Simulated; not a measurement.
Crystal: PbO (Litharge).

```
Pb O
1.0
     3.99000    0.00000    0.00000
     0.00000    3.99000    0.00000
     0.00000    0.00000    5.01000
Pb O
2 2
Cartesian
  1.9950 0.0000 3.8076
  0.0000 1.9950 1.2024
  1.9950 1.9950 0.0000
  0.0000 0.0000 0.0000
```

| Item | Value |
| --- | --- |
| Program | unnamed code |
| Task | relaxation of cell and atoms |
| Functional | RPBE |
| Dispersion | D3(BJ) |
| Potentials or basis | built-in PAW |
| Cutoff | 420 eV (not typed: the program's choice for these potentials) |
| k mesh | 7 × 7 × 6 |
| Occupations | fermi-dirac, width 0.05 eV |
| Spin | no spin polarisation |

At the start: volume 19.94 Å³/atom.

Task: How do energy, volume and symmetry change on relaxing?

Result: It ends after 13 steps and the volume is 14.67 Å³/atom (-26.4 %); space group P4/nmm (No. 129, to 0.05 Å).

The path:
| step | energy change (eV) | largest force (eV/Å) | volume (Å³) |
| --- | --- | --- | --- |
| 1 | 0.0000 | 0.0923 | 79.76 |
| 2 | -0.4015 | 0.2919 | 71.17 |
| 3 | -0.6147 | 0.0232 | 65.79 |
| 4 | -0.7299 | 0.1841 | 62.71 |
| 5 | -0.8227 | 0.0937 | 61.19 |
| 6 | -0.8828 | 0.4248 | 60.17 |
| 7 | -0.9335 | 0.1218 | 58.58 |
| 8 | -0.9381 | 0.0094 | 59.13 |
| 9 | -0.9395 | 0.0131 | 58.75 |
| 10 | -0.9394 | 0.0020 | 58.84 |
| 11 | -0.9357 | 0.0033 | 58.84 |
| 12 | -0.9364 | 0.0007 | 58.70 |
| 13 | -0.9361 | 0.0008 | 58.70 |

Final structure:
```
CELL_PARAMETERS angstrom
4.11424 0.00000 0.00000
0.00000 4.11424 0.00000
0.00000 0.00000 3.46767
ATOMIC_POSITIONS crystal
Pb 0.50000 0.00000 0.68713
Pb 0.00000 0.50000 0.31287
O 0.50000 0.50000 0.00000
O 0.00000 0.00000 0.00000
```

Caveat: the volume moved by over 15 %; the plane-wave basis is chosen anew once the cell has moved, so the energies of steps on either side of that aren't comparable; the pressure holds a Pulay correction of +0.4 GPa for the finite cutoff; the volume moved by -26 % from the deposited cell, more than functionals usually miss; the PAW data sets come from PBE, with cores solved anew for the run's functional, which leaves a small shift of forces and pressure.

Time and hardware: the RPBE+D3(BJ) cell relaxation behind this (4 atoms in its input) took 87 s (wall time) on 2 threads of Intel Xeon at 2.5 GHz (Skylake/Cascade Lake), with a peak memory of 0.41 GiB. The command was `dft run input.yaml --threads 2 --pin off --max-ram 5632MiB --backend cpu --events-out ev --progress --plain --runs-dir out`. The host was shared, and the program was a development build.
